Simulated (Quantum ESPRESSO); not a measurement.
# SnS2 (Berndtite-2T) under changes of volume

One of the cells (22.432 Å³/atom); the others are scaled copies at fixed shape and fractional positions:

```
Sn S
1.0
     3.63900    0.00000    0.00000
    -1.81950    3.15147    0.00000
     0.00000    0.00000    5.86800
Sn S
1 2
Direct
  0.00000 0.00000 0.00000
  0.66667 0.33333 0.75000
  0.33333 0.66667 0.25000
```

| Quantity | Value |
| --- | --- |
| Program | Quantum ESPRESSO 7.5 |
| Functional | PBE |
| Potentials or basis | SSSP 1.3 efficiency PBE |
| Cutoff | 816 eV |
| Density cutoff | 6531 eV |
| k mesh | 8 × 8 × 5 |
| Occupations | fermi-dirac, width 0.05 eV |
| Spin | no spin polarisation |

| volume (Å³/atom) | energy over the lowest point (meV/atom) | pressure (GPa) | gap on the mesh (eV) | largest force (eV/Å) |
| --- | --- | --- | --- | --- |
| 21.086 | 79.38 | 10.9 | 1.60 | 0.953 |
| 21.535 | 52.14 | 8.5 | 1.55 | 0.705 |
| 21.983 | 31.33 | 6.4 | 1.50 | 0.477 |
| 22.432 | ? | ? | ? | ? |
| 22.880 | 6.38 | 2.7 | 1.41 | 0.074 |
| 23.329 | 1.12 | 1.1 | 1.37 | 0.103 |
| 23.778 | 0.00 | -0.3 | 1.33 | 0.266 |

Problem. What does the run at 22.432 Å³/atom give?

Solution. Energy over the lowest point 16.27 meV/atom; pressure 4.4 GPa; gap on the mesh 1.46 eV; largest force 0.267 eV/Å.

Worked out: A Birch-Murnaghan fit of order 3 (a polynomial in V^(-2/3)) to the other rows has its minimum at 23.68 Å³/atom with B0 = V·E''(V) = 72 GPa and B' = 4.7 at fixed shape and positions, which overstates the stiffness. It gives 16.27 meV/atom at 22.432 Å³/atom, against the run's 16.27, and -dE/dV = 4.4 GPa, against 4.4. A straight line through the other rows of the gap, of slope -2.25 eV per unit of ln V, gives 1.46 eV, against the run's 1.46.

Energies are extrapolated to zero smearing.

Caveats: spin-orbit coupling is left out, which moves the levels of the heavy elements; an odd mesh through Γ misses points on the zone boundary, where band edges often lie; this functional lacks dispersion, which binds the layers, so the pressure and a relaxed spacing across them are unreliable.

Timing: 7 timed runs behind this (PBE single point; inputs of 3 atoms) took 63 to 79 s of wall time each (median 72 s), on one thread of Arm Neoverse V1. Launch command: `OMP_NUM_THREADS=1 pw.x -in pw.in > pw.out`. The hosts were shared with other jobs, which can slow a run.
